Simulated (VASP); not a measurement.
TiNi under changes of volume

One of the cells (13.606 Å³/atom); the others are scaled copies at fixed shape and fractional positions:

```
Ni Ti
1.0
     3.00786    0.00000    0.00000
     0.00000    3.00786    0.00000
     0.00000    0.00000    3.00786
Ni Ti
1 1
Cartesian
  0.0000 0.0000 0.0000
  1.5039 1.5039 1.5039
```

The cell comes from a database or a generator and needn't be the stable form of this composition.

```yaml
Program: VASP 6.6.1
Functional: PBE
Potentials_or_basis: VASP PAW PBE potentials, release 64 (Ni, Ti_sv)
Cutoff: 520 eV
k_mesh: 9 × 9 × 9
Occupations: fermi-dirac, width 0.05 eV
Spin: collinear spin, ferromagnetic start
Starting_moments: "[1.0, 1.0] μB"
```

```csv
volume (Å³/atom),energy over the lowest point (meV/atom),pressure (GPa)
12.539,49.52,15.7
12.806,27.22,11.3
13.073,?,?
13.606,0.00,0.3
13.873,2.06,-2.6
14.140,8.81,-5.3
```

**Question.** What does the run at 13.073 Å³/atom give?

**Answer.** Energy over the lowest point 11.99 meV/atom; pressure 7.3 GPa.

Worked out: A Birch-Murnaghan fit of order 3 (a polynomial in V^(-2/3)) to the other rows has its minimum at 13.63 Å³/atom with B0 = V·E''(V) = 158 GPa and B' = 4.2. It gives 11.98 meV/atom at 13.073 Å³/atom, against the run's 11.99, and -dE/dV = 7.2 GPa, against 7.3.

Energies are extrapolated to zero smearing.

Cost: 6 timed runs behind this (PBE equation of state; inputs of 2 atoms) took 26 to 32 s of wall time each (median 30 s), on one MPI rank of AMD EPYC 9R45 (Zen 5). Launch command: `mpirun -np 1 vasp_std > vasp.out`. The hosts were shared, so the times are rough.
